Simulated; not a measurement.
# CaH₄SO₆: do the settings matter for the field gradients?

This input was run with an electronic-structure code:

```yaml
crystal:
  lattice:
    - [3.205336, -7.542761, 0.0]
    - [3.205336, 7.542761, 0.0]
    - [-2.365767, 0.0, 5.256329]
  atoms:
    - { symbol: Ca, position: [0.670079, 0.329921, 0.75] }
    - { symbol: Ca, position: [0.329921, 0.670079, 0.25] }
    - { symbol: H, position: [0.752543, 0.739193, 0.090011] }
    - { symbol: H, position: [0.260807, 0.247457, 0.409989] }
    - { symbol: H, position: [0.247457, 0.260807, 0.909989] }
    - { symbol: H, position: [0.739193, 0.752543, 0.590011] }
    - { symbol: H, position: [0.159956, 0.340051, 0.742351] }
    - { symbol: H, position: [0.659949, 0.840044, 0.757649] }
    - { symbol: H, position: [0.840044, 0.659949, 0.257649] }
    - { symbol: H, position: [0.340051, 0.159956, 0.242351] }
    - { symbol: S, position: [0.171449, 0.828551, 0.75] }
    - { symbol: S, position: [0.828551, 0.171449, 0.25] }
    - { symbol: O, position: [0.917963, 0.687072, 0.584205] }
    - { symbol: O, position: [0.686491, 0.141703, 0.404751] }
    - { symbol: O, position: [0.313509, 0.858297, 0.595249] }
    - { symbol: O, position: [0.141703, 0.686491, 0.904751] }
    - { symbol: O, position: [0.637258, 0.777217, 0.580902] }
    - { symbol: O, position: [0.222783, 0.362742, 0.919098] }
    - { symbol: O, position: [0.362742, 0.222783, 0.419098] }
    - { symbol: O, position: [0.777217, 0.637258, 0.080902] }
    - { symbol: O, position: [0.082037, 0.312928, 0.415795] }
    - { symbol: O, position: [0.687072, 0.917963, 0.084205] }
    - { symbol: O, position: [0.858297, 0.313509, 0.095249] }
    - { symbol: O, position: [0.312928, 0.082037, 0.915795] }
kpoints:
  mp_grid: { grid: [4, 4, 4] }
scf:
  occupations: { method: fermi_dirac, width: 0.02 }
  n_extra_bands: 1
hamiltonian:
  xc: lda
  pseudopotentials: { kind: paw }
output:
  forces: true
  stress: true
  populations: true
  efg:
    quadrupole_moments_barn: { Ca: -0.0408, H: 0.00285783, S: -0.0694, O: -0.02558 }
    contact_densities: true
  write_density: true
  write_potential: true
  elf: true
  volumetric_format: npy
```

It converged. Of its output the block on the nuclei alone is shown, without the SCF iterations, energies, forces and stress (one atom of each set):

```
--- PAW observables at the nuclei: V_zz in 10²¹ V/m², potentials from the cell's mean, atoms counted from 1 ---
  atom   1  Ca V_zz =    -1.942914   η = 0.8726   by run symmetry: allowed   C_q = +1.9168 MHz
            electrostatic potential = -2210.802514 V   contact ρ = 40966.626186 e/Å³
  atom   3  H  V_zz =    +3.632175   η = 0.1314   by run symmetry: allowed   C_q = +0.2510 MHz
            electrostatic potential = -35.489802 V   contact ρ = 2.756528 e/Å³
  atom   7  H  V_zz =    +3.430327   η = 0.1367   by run symmetry: allowed   C_q = +0.2370 MHz
            electrostatic potential = -35.547778 V   contact ρ = 2.716590 e/Å³
  atom  11  S  V_zz =    +0.316196   η = 0.6122   by run symmetry: allowed   C_q = -0.5306 MHz
            electrostatic potential = -1622.726860 V   contact ρ = 19590.805140 e/Å³
  atom  13  O  V_zz =   +12.986795   η = 0.0582   by run symmetry: allowed   C_q = -8.0326 MHz
            electrostatic potential = -617.517528 V   contact ρ = 2125.712315 e/Å³
  atom  14  O  V_zz =   +13.073073   η = 0.0975   by run symmetry: allowed   C_q = -8.0860 MHz
            electrostatic potential = -617.536612 V   contact ρ = 2125.147956 e/Å³
  atom  17  O  V_zz =   -13.800739   η = 0.7323   by run symmetry: allowed   C_q = +8.5361 MHz
            electrostatic potential = -617.496862 V   contact ρ = 2121.712916 e/Å³
```

**Question.** Can these gradients be trusted, and how do they compare with a run on standard settings?

**Answer.** As results of these settings, within the limits told below. Against the standard input the change is `hamiltonian.xc`: pbe → lda; `scf.n_extra_bands`: not typed → 1. A site carries the number of its first atom; V_zz in 10²¹ V/m².

| site | atom | V_zz standard | η standard | V_zz here | η here |
| --- | --- | --- | --- | --- | --- |
| Ca | 1 | -1.91 | 0.75 | -1.94 | 0.87 |
| H3 | 3 | 3.58 | 0.14 | 3.63 | 0.13 |
| H7 | 7 | 3.37 | 0.15 | 3.43 | 0.14 |
| S | 11 | 0.33 | 0.47 | 0.32 | 0.61 |
| O13 | 13 | 13.39 | 0.06 | 12.99 | 0.06 |
| O14 | 14 | 13.46 | 0.09 | 13.07 | 0.10 |
| O17 | 17 | -14.74 | 0.73 | -13.80 | 0.73 |

The largest change of V_zz is on O17, from -14.74 to -13.80. In per cent, |V_zz| changes by +2 on Ca, +1 to +2 on H, -6 to -3 on O (all sites that start above 0.5). Its pressure is -6 GPa, against 1 GPa in the reference run. SCF iterations: 7 and 9.

On the reference run: The largest force is 0.3 eV/Å, so the atoms aren't at the calculated equilibrium and relaxing them would move these values. The lattice is static: at room temperature water may turn and average the couplings of its hydrogen.

Timing: of two timed runs behind this (inputs of 24 atoms), the shorter needed 41 s of wall time and the longer 42 s, on one thread of Arm Neoverse V2. Launch command: `dft run input.yaml --threads 1 --pin off --max-ram 2560MiB --backend cpu --events-out ev --progress --plain --runs-dir out`. The hosts were shared with other jobs. The program was a development build.
